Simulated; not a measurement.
**Zn2SeS: stable or not**

It was relaxed at this level from a Materials Project cell.

Level of theory: DFT PBE, scalar-relativistic, plane waves, PAW. Cutoff 420 eV, Γ-centred 8×8×6 mesh (4-atom cell), Gaussian smearing of 0.02 eV, no spin polarisation.

Space group P-4m2 (No. 115). a = 3.950 Å, b = 3.950 Å, c = 5.587 Å, α = 90.00°, β = 90.00°, γ = 90.00°
```tsv
atom	site	symmetry	x	y	z
Zn	2g	2mm.	0.5000	0.0000	0.7631
Se	1d	-4m2	0.0000	0.0000	0.5000
S	1b	-4m2	0.5000	0.5000	0.0000
```

Energies over the elements count from the elements' standard structures at the same level, with no fitted energy shifts.

**Question.** These tests were run: energy against the elements; random kick, then relaxation without symmetry; phonons on a 2×2×1 q mesh. What do they show?

**Answer.**

| test | result |
| --- | --- |
| energy against the elements | −0.758 eV/atom |
| random kick, then relaxation without symmetry | returns |
| phonons on a 2×2×1 q mesh | no imaginary mode on the mesh, but the interpolation dips to 16i cm⁻¹ between its points |

It fails none of these tests outright. Competing phases weren't compared here. Undecided within the accuracy: phonons on a 2×2×1 q mesh.

The reference forms of S and Se are held partly by dispersion forces, which this level lacks. The kick test ran on a coarse mesh. The run for the phonons used an 8×8×6 k mesh.

Wall-clock times, where recorded: PBE single point (4 atoms), 3.4 s; PBE cell relaxation (4 atoms), 53 s; PBE phonon run, 15 min. They ran on one thread of AMD EPYC 7R43 (Zen 3). Launch command: `dft run input.yaml --threads 1 --pin off --max-ram 2560MiB --backend cpu --events-out ev --progress --plain --runs-dir out`. This isn't a like-for-like benchmark. The hosts were shared, and the program was a development build.
